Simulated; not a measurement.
# GaAs (F-43m): a volume series of phonon spectra, part 3 of 4

Which modes of GaAs drive its thermal expansion?

What experiment has found for this phase:
- volume expansion coefficient 16.2 1e-6/K, heat capacity C_P per formula unit 46.8 J/mol/K and bulk modulus 74.8 GPa near room temperature (given in “High-Throughput Prediction of Finite-Temperature Properties using the Quasi-Harmonic Approximation”, 2016, arXiv:1603.06924)

DFT LDA, scalar-relativistic, plane waves, PAW.

So far. Step 7 (Lattice dynamics at this volume, V/V0 1.015): No mode is imaginary beyond numerical noise at the solved wavevectors. The highest zone-centre mode (no LO–TO term) moved by -1.8 % for a volume change of +1.5 %. Step 8 (Single point at a scaled cell, V/V0 0.985): The run ends at a pressure of 1.17 GPa.

### 9. Phonons, V/V0 0.985

The same q-mesh and k-mesh are kept at every volume, so that much of their error can cancel in the differences.

File input.yaml:

```yaml
crystal:
  lattice:
    - [0.0, 2.7874963488, 2.7874963488]
    - [2.7874963488, 0.0, 2.7874963488]
    - [2.7874963488, 2.7874963488, 0.0]
  atoms:
    - { symbol: Ga, position: [0.0, 0.0, 0.0] }
    - { symbol: As, position: [0.25, 0.25, 0.25] }
kpoints:
  mp_grid: { grid: [12, 12, 12] }
hamiltonian:
  xc: lda
scf:
  occupations: { method: fixed }
output:
  eigenvalues: true
phonons:
  method: dfpt
  dielectric: true
  rigid_motions: translations
  qmesh: [4, 4, 4]
  temperatures: { t_max: 1000, t_step: 50 }
  qpath:
    path:
      - [[0.0, 0.0, 0.0], [-0.5, -0.5, 0.0], [-0.375, -0.375, 0.25]]
      - [[-0.375, 0.0, 0.375], [0.0, 0.0, 0.0], [0.0, 0.0, 0.5], [-0.5, -0.25, 0.25], [-0.5, -0.5, 0.0]]
    npoints: 10
```

Started as:

```
> dft run input.yaml --threads 4 --pin off --max-ram 16384MiB --backend cpu --events-out ev --progress --plain --runs-dir out
```

Numbers of over 12 decimals in the logs are rounded to 6 here.

Log:

```text
[...]
Crystal: 2 atoms, lattice volume = 43.318 Å³
Basis set: ecut = 420 eV, 869 PW (Γ), exchange–correlation on 54×54×54 points (8 copies of the dense FFT grid, shifted against one another)
Bands: 18, of which v1, the nominal top of the filled ones, is band 14 counted from 1 (13 counted from 0)
Symmetry: 24 space group operations
[...]
optical modes at Γ + LO–TO along q̂ = [0.0000, 1.0000, 0.0000]:
      ω (cm⁻¹)  modes    IR ((D/Å)²/amu)
        273.71      2             5.2792
        290.68      1             2.6396
  optical modes at Γ + LO–TO along q̂ = [0.0000, 0.0000, 1.0000]:
      ω (cm⁻¹)  modes    IR ((D/Å)²/amu)
        273.71      2             5.2792
        290.68      1             2.6396
--- Phonons (arbitrary-q DFPT): 8 irreducible q on the 4×4×4 mesh ---
[...]
interpolated dispersion: 63 rows × 6 modes
[...]
[key lines of the parts left out:]
SCF converged after 8 iterations
Free energy (F): -8481.295182 eV
Fermi energy:    8.452297 eV
```

Wall time 3.2 min (4 threads of AMD EPYC 9R14 (Zen 4), shared host); peak memory 3.6 GiB; 12 min of CPU time.

LO-TO term included. Phonon branches along the path, in cm⁻¹:

```tsv
point	branch 1	branch 2	branch 3	branch 4	branch 5	branch 6
Γ	0	0	0	274	274	291
halfway	68	68	134	262	262	280
X	74	74	225	240	260	260
halfway	76	85	218	232	260	265
U	80	102	204	218	259	273
jump to K	80	102	204	218	259	273
halfway	58	88	135	260	266	274
Γ	0	0	0	274	274	291
halfway	50	50	131	268	268	277
L	58	58	208	243	267	267
halfway	78	96	188	229	263	273
W	96	108	201	207	261	272
halfway	85	90	213	224	261	267
X	74	74	225	240	260	260
```

The phonon branches as a text plot (rows in cm⁻¹):

```
    285 |*******                  **********
    273 |****   **      **************************************
    260 |    ********************             **   **************
    248 |           *          *                **
    236 |            ***     **                   ****         **
    224 |            ** *****                         ***    ****
    212 |           *  ***                       **      ******
    200 |         **      *                     *  **    ***
    188 |                  *                   *     ****
    176 |        *          *                 *
    164 |                    **
    151 |       *              *             *
    139 |      *                *
    127 |                                   *
    115 |    **                  *
    103 |                *******           *           ******
     91 |              **       * **                 ** *******
     79 |   *    **************  *        *         * **      ***
     67 |      **              *    *             ****
     55 |  * **                 ****     *  *******
     42 |   *                     ***      *
     30 | **                        **  * *
     18 | *                          *  **
      6 |*                            **
         Γ           X  U|K            Γ         L        W     X
```

No mode is imaginary beyond numerical noise at the solved wavevectors. The highest zone-centre mode (no LO–TO term) moved by +1.9 % for a volume change of -1.5 %.

### 10. A cell at another volume, V/V0 1.03

Symmetry fixes every atom, so a single point at the scaled cell gives the energy and pressure of this member.

input.yaml, the sections that differ from step 9:

```yaml
crystal:
  lattice:
    - [0.0, 2.829315021, 2.829315021]
    - [2.829315021, 0.0, 2.829315021]
    - [2.829315021, 2.829315021, 0.0]
  atoms:
    - { symbol: Ga, position: [0.0, 0.0, 0.0] }
    - { symbol: As, position: [0.25, 0.25, 0.25] }
output:
  forces: true
  stress: true
  eigenvalues: true
# kpoints, hamiltonian, scf: as in step 9
# phonons: removed
```

Log:

```text
[...]
Crystal: 2 atoms, lattice volume = 45.297 Å³
Basis set: ecut = 420 eV, 893 PW (Γ)
Bands: 18, of which v1, the nominal top of the filled ones, is band 14 counted from 1 (13 counted from 0)
Symmetry: 24 space group operations
[...]
k-points: 72 of 1728 (time reversal used)
[...]
--- Band table (eV; the first three rows and the last of 72) ---
  k-point 0: bands = [... 10 lower, -4.9305, 7.8337, 7.8337, 7.8337, 8.0990, 11.5209, 11.5209, 11.5209]
  k-point 1: bands = [... 10 lower, -4.8492, 6.5395, 7.7200, 7.7200, 9.0249, 11.6545, 11.6891, 11.6891]
  k-point 2: bands = [... 10 lower, -4.6124, 5.0525, 7.4531, 7.4531, 9.3087, 12.0657, 12.0657, 12.3990]
  k-point 71: bands = [... 10 lower, -2.3951, 1.1586, 4.2913, 4.4816, 12.3560, 12.4692, 13.1255, 13.7881]
[key lines of the parts left out:]
SCF converged after 6 iterations
Free energy (F): -8481.288910 eV
Fermi energy:    7.833653 eV
P = ⅓ Tr σ = -2.0463 GPa (-20.463 kbar)
```

The job ended after 0.86 s (4 threads; peak memory 0.44 GiB; 2.8 s of CPU time).

The run ends at a pressure of -2.05 GPa.

### 11. Phonons, V/V0 1.03

The same q-mesh and k-mesh are kept at every volume, so that much of their error can cancel in the differences.

input.yaml, the sections that differ from step 10:

```yaml
output:
  eigenvalues: true
phonons:
  method: dfpt
  dielectric: true
  rigid_motions: translations
  qmesh: [4, 4, 4]
  temperatures: { t_max: 1000, t_step: 50 }
  qpath:
    path:
      - [[0.0, 0.0, 0.0], [-0.5, -0.5, 0.0], [-0.375, -0.375, 0.25]]
      - [[-0.375, 0.0, 0.375], [0.0, 0.0, 0.0], [0.0, 0.0, 0.5], [-0.5, -0.25, 0.25], [-0.5, -0.5, 0.0]]
    npoints: 10
# crystal, kpoints, hamiltonian, scf: as in step 10
```

Log:

```text
[...]
Crystal: 2 atoms, lattice volume = 45.297 Å³
Basis set: ecut = 420 eV, 893 PW (Γ), exchange–correlation on 54×54×54 points (8 copies of the dense FFT grid, shifted against one another)
Bands: 18, of which v1, the nominal top of the filled ones, is band 14 counted from 1 (13 counted from 0)
Symmetry: 24 space group operations
[...]
optical modes at Γ + LO–TO along q̂ = [0.0000, 1.0000, 0.0000]:
      ω (cm⁻¹)  modes    IR ((D/Å)²/amu)
        259.11      2             5.7393
        275.75      1             2.8696
  optical modes at Γ + LO–TO along q̂ = [0.0000, 0.0000, 1.0000]:
      ω (cm⁻¹)  modes    IR ((D/Å)²/amu)
        259.11      2             5.7393
        275.75      1             2.8696
--- Phonons (arbitrary-q DFPT): 8 irreducible q on the 4×4×4 mesh ---
[...]
interpolated dispersion: 63 rows × 6 modes
[...]
[key lines of the parts left out:]
SCF converged after 7 iterations
Free energy (F): -8481.288910 eV
Fermi energy:    7.833649 eV
```

Run time: 3.4 min. Hardware: 4 threads; peak memory 3.7 GiB.

No mode is imaginary beyond numerical noise at the solved wavevectors. The highest zone-centre mode (no LO–TO term) moved by -3.6 % for a volume change of +3.0 %.

### 12. A cell at another volume, V/V0 0.97

Symmetry fixes every atom, so a single point at the scaled cell gives the energy and pressure of this member.

The cell differs from the one that the last finished run ended in (a 4.001 → 3.922 Å, b 4.001 → 3.922 Å, c 4.001 → 3.922 Å).

input.yaml, the sections that differ from step 11:

```yaml
crystal:
  lattice:
    - [0.0, 2.7732741812, 2.7732741812]
    - [2.7732741812, 0.0, 2.7732741812]
    - [2.7732741812, 2.7732741812, 0.0]
  atoms:
    - { symbol: Ga, position: [0.0, 0.0, 0.0] }
    - { symbol: As, position: [0.25, 0.25, 0.25] }
output:
  forces: true
  stress: true
  eigenvalues: true
# kpoints, hamiltonian, scf: as in step 11
# phonons: removed
```

Log:

```text
[...]
Crystal: 2 atoms, lattice volume = 42.659 Å³
Basis set: ecut = 420 eV, 869 PW (Γ)
Bands: 18, of which v1, the nominal top of the filled ones, is band 14 counted from 1 (13 counted from 0)
Symmetry: 24 space group operations
[...]
k-points: 72 of 1728 (time reversal used)
[...]
--- Band table (eV; the first three rows and the last of 72) ---
  k-point 0: bands = [... 10 lower, -4.5371, 8.6718, 8.6718, 8.6718, 9.3925, 12.3738, 12.3738, 12.3738]
  k-point 1: bands = [... 10 lower, -4.4480, 7.4531, 8.5464, 8.5464, 10.1877, 12.5512, 12.5564, 12.5564]
  k-point 2: bands = [... 10 lower, -4.1888, 5.8699, 8.2548, 8.2548, 10.3944, 12.9592, 12.9592, 13.4358]
  k-point 71: bands = [... 10 lower, -1.7138, 1.7352, 4.8387, 5.0295, 13.3425, 13.4773, 14.1599, 14.6542]
[key lines of the parts left out:]
SCF converged after 6 iterations
Free energy (F): -8481.287814 eV
Fermi energy:    8.671791 eV
P = ⅓ Tr σ = 2.4322 GPa (24.322 kbar)
```

Run time: 0.85 s. Hardware: 4 threads; peak memory 0.44 GiB; 2.7 s of CPU time.

The run ends at a pressure of 2.43 GPa.

### 13. Phonons, V/V0 0.97

The same q-mesh and k-mesh are kept at every volume, so that much of their error can cancel in the differences.

input.yaml, the sections that differ from step 12:

```yaml
output:
  eigenvalues: true
phonons:
  method: dfpt
  dielectric: true
  rigid_motions: translations
  qmesh: [4, 4, 4]
  temperatures: { t_max: 1000, t_step: 50 }
  qpath:
    path:
      - [[0.0, 0.0, 0.0], [-0.5, -0.5, 0.0], [-0.375, -0.375, 0.25]]
      - [[-0.375, 0.0, 0.375], [0.0, 0.0, 0.0], [0.0, 0.0, 0.5], [-0.5, -0.25, 0.25], [-0.5, -0.5, 0.0]]
    npoints: 10
# crystal, kpoints, hamiltonian, scf: as in step 12
```

Log:

```text
[...]
Crystal: 2 atoms, lattice volume = 42.659 Å³
Basis set: ecut = 420 eV, 869 PW (Γ), exchange–correlation on 54×54×54 points (8 copies of the dense FFT grid, shifted against one another)
Bands: 18, of which v1, the nominal top of the filled ones, is band 14 counted from 1 (13 counted from 0)
Symmetry: 24 space group operations
[...]
optical modes at Γ + LO–TO along q̂ = [0.0000, 1.0000, 0.0000]:
      ω (cm⁻¹)  modes    IR ((D/Å)²/amu)
        278.86      2             5.1322
        295.78      1             2.5661
  optical modes at Γ + LO–TO along q̂ = [0.0000, 0.0000, 1.0000]:
      ω (cm⁻¹)  modes    IR ((D/Å)²/amu)
        278.86      2             5.1322
        295.78      1             2.5661
--- Phonons (arbitrary-q DFPT): 8 irreducible q on the 4×4×4 mesh ---
[...]
interpolated dispersion: 63 rows × 6 modes
[...]
[key lines of the parts left out:]
SCF converged after 8 iterations
Free energy (F): -8481.287814 eV
Fermi energy:    8.671770 eV
```

The job ended after 3.2 min (4 threads; peak memory 3.6 GiB; 12 min of CPU time).

LO-TO term included. Phonon branches along the path, in cm⁻¹:

```tsv
point	branch 1	branch 2	branch 3	branch 4	branch 5	branch 6
Γ	0	0	0	279	279	296
halfway	67	67	137	268	268	285
X	72	72	229	244	267	267
halfway	74	84	222	236	266	272
U	78	102	208	223	266	279
jump to K	78	102	208	223	266	279
halfway	58	88	137	266	271	280
Γ	0	0	0	279	279	296
halfway	50	50	134	274	274	282
L	57	57	209	249	273	273
halfway	77	96	191	234	269	279
W	96	108	205	211	268	278
halfway	83	89	217	228	268	273
X	72	72	229	244	267	267
```

The phonon branches as a text plot (rows in cm⁻¹):

```
    290 |*******                  **********
    277 |****   **     ****************************************
    265 |    ********************             **     ************
    253 |           *          *                ***
    240 |            ***     **                    ***         **
    228 |            ********                         ***    ****
    216 |           *   **                               ******
    203 |         **      *                     *****    ***
    191 |                  *                   *     ****
    179 |        *          *                 *
    166 |                    **
    154 |       *              *             *
    142 |      *                *
    129 |                                   *
    117 |    **                  *
    105 |                ******            *           ******
     92 |               *      ** **                 ** ******
     80 |   *          ******    *        *         * **      **
     68 |      ********      ***    *              ***         **
     55 |  * **                 * **     *  ********
     43 |   *                    ****      *
     31 | **                        **  * *
     18 | *                          *   *
      6 |*                            ***
         Γ           X  U|K            Γ         L        W     X
```

No mode is imaginary beyond numerical noise at the solved wavevectors. The highest zone-centre mode (no LO–TO term) moved by +3.8 % for a volume change of -3.0 %.

### 14. A cell at another volume, V/V0 1.05

Symmetry fixes every atom, so a single point at the scaled cell gives the energy and pressure of this member.

The cell differs from the one that the last finished run ended in (a 3.922 → 4.027 Å, b 3.922 → 4.027 Å, c 3.922 → 4.027 Å).

input.yaml, the sections that differ from step 13:

```yaml
crystal:
  lattice:
    - [0.0, 2.8475104729, 2.8475104729]
    - [2.8475104729, 0.0, 2.8475104729]
    - [2.8475104729, 2.8475104729, 0.0]
  atoms:
    - { symbol: Ga, position: [0.0, 0.0, 0.0] }
    - { symbol: As, position: [0.25, 0.25, 0.25] }
output:
  forces: true
  stress: true
  eigenvalues: true
# kpoints, hamiltonian, scf: as in step 13
# phonons: removed
```

Log:

```text
[...]
Crystal: 2 atoms, lattice volume = 46.177 Å³
Basis set: ecut = 420 eV, 893 PW (Γ)
Bands: 18, of which v1, the nominal top of the filled ones, is band 14 counted from 1 (13 counted from 0)
Symmetry: 24 space group operations
[...]
k-points: 72 of 1728 (time reversal used)
[...]
--- Band table (eV; the first three rows and the last of 72) ---
  k-point 0: bands = [... 10 lower, -5.0526, 7.5764, 7.5764, 7.5764, 7.7001, 11.2573, 11.2573, 11.2573]
  k-point 1: bands = [... 10 lower, -4.9737, 6.2513, 7.4663, 7.4663, 8.6726, 11.3789, 11.4212, 11.4212]
  k-point 2: bands = [... 10 lower, -4.7437, 4.7973, 7.2069, 7.2069, 8.9742, 11.7896, 11.7896, 12.0827]
  k-point 71: bands = [... 10 lower, -2.6050, 0.9811, 4.1229, 4.3127, 12.0079, 12.1995, 12.8050, 13.5205]
[key lines of the parts left out:]
SCF converged after 6 iterations
Free energy (F): -8481.274359 eV
Fermi energy:    7.576411 eV
P = ⅓ Tr σ = -3.2309 GPa (-32.309 kbar)
```

Elapsed: 0.88 s, on 4 threads; peak memory 0.44 GiB.

The run ends at a pressure of -3.23 GPa.

### 15. Lattice dynamics at this volume, V/V0 1.05

Phonons at this volume give one point of F(V, T); meshes stay fixed along the series.

input.yaml, the sections that differ from step 14:

```yaml
output:
  eigenvalues: true
phonons:
  method: dfpt
  qmesh: [4, 4, 4]
  temperatures: { t_max: 1000, t_step: 50 }
  qpath:
    path:
      - [[0.0, 0.0, 0.0], [-0.5, -0.5, 0.0], [-0.375, -0.375, 0.25]]
      - [[-0.375, 0.0, 0.375], [0.0, 0.0, 0.0], [0.0, 0.0, 0.5], [-0.5, -0.25, 0.25], [-0.5, -0.5, 0.0]]
    npoints: 10
# crystal, kpoints, hamiltonian, scf: as in step 14
```

Log:

```text
[...]
Crystal: 2 atoms, lattice volume = 46.177 Å³
Basis set: ecut = 420 eV, 893 PW (Γ), exchange–correlation on 54×54×54 points (8 copies of the dense FFT grid, shifted against one another)
Bands: 18, of which v1, the nominal top of the filled ones, is band 14 counted from 1 (13 counted from 0)
Symmetry: 24 space group operations
k-points: 72 of 1728 (time reversal used)
[...]
optical modes at Γ + LO–TO along q̂ = [0.0000, 1.0000, 0.0000]:
      ω (cm⁻¹)  modes    IR ((D/Å)²/amu)
        252.99      2             5.9542
        268.90      1             2.9771
  optical modes at Γ + LO–TO along q̂ = [0.0000, 0.0000, 1.0000]:
      ω (cm⁻¹)  modes    IR ((D/Å)²/amu)
        252.99      2             5.9542
        268.90      1             2.9771
--- Phonons (arbitrary-q DFPT): 8 irreducible q on the 4×4×4 mesh ---
[...]
interpolated dispersion: 63 rows × 6 modes
[...]
[key lines of the parts left out:]
SCF converged after 9 iterations
Free energy (F): -8481.274359 eV
Fermi energy:    7.576404 eV
```

The job ended after 3.4 min (4 threads; peak memory 3.7 GiB; 13 min of CPU time).

(Part 3 of 4 ends here.)

[Logs are printed without paths, hosts, clocks, repeated set-up lines and the standing remarks that a program may print on its own settings, such as how far it seeks lower states.]

[Hosts, paths, dates, database ids (printed as entryN), source tags and the programs' standing remarks are cut or masked in the printed files.]

[A step with changed settings may run another functional than the one named; its input shows which.]

[Of the runs on displaced cells, only some may be shown.]
